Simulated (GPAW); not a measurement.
The system is YbP.

```
Yb P
1.0
     0.00000    2.77575    2.77575
     2.77575    0.00000    2.77575
     2.77575    2.77575    0.00000
Yb P
1 1
Direct
  0.50000 0.50000 0.50000
  0.00000 0.00000 0.00000
```

Alike in all runs: program GPAW 26.7.0; functional PBE; potentials or basis GPAW PAW data sets (gpaw-data 1.2.1); cutoff 800 eV; basis pw; k mesh 8 × 8 × 8; occupations fermi-dirac, width 0.05 eV.

Starts and where they ended:

```csv
start,free energy over the lowest (meV/atom),net moment (μB),site or absolute moments (μB),gap
"collinear spin, zero start; fixed moment 0",0.0,0.00,-,-
"collinear spin, ferromagnetic start of up to 0.75 μB; fixed moment 0.75",27.4,0.75,Yb +0.48; P +0.09,-
"collinear spin, ferromagnetic start of up to 0.5 μB; fixed moment 0.5",9.2,0.50,Yb +0.37; P +0.04,-
"collinear spin, ferromagnetic start of up to 1 μB; fixed moment 1",68.2,1.00,Yb +0.56; P +0.14,-
"collinear spin, ferromagnetic start of up to 1.25 μB; fixed moment 1.25",178.1,1.25,Yb +0.62; P +0.18,-
"collinear spin, ferromagnetic start of up to 0.25 μB; fixed moment 0.25",1.0,0.25,Yb +0.21; P +0.01,-
```

All polarised runs hold their moment fixed, so the table maps the energy against it. A still lower state may exist.

Caveats: one-centre terms of the f shell are cut off; spin-orbit coupling is left out, which moves the levels of the heavy elements; the total moment is fixed, so each spin has its own Fermi level; without U or exact exchange the f levels are misplaced, which can close gaps and shift moments and volumes.

Timing: 6 timed runs behind this (PBE single point; inputs of 2 atoms) needed 2 to 2.6 min of wall time each (median 2.1 min), on one thread of Arm Neoverse V1. The hosts were shared, so the times are rough.
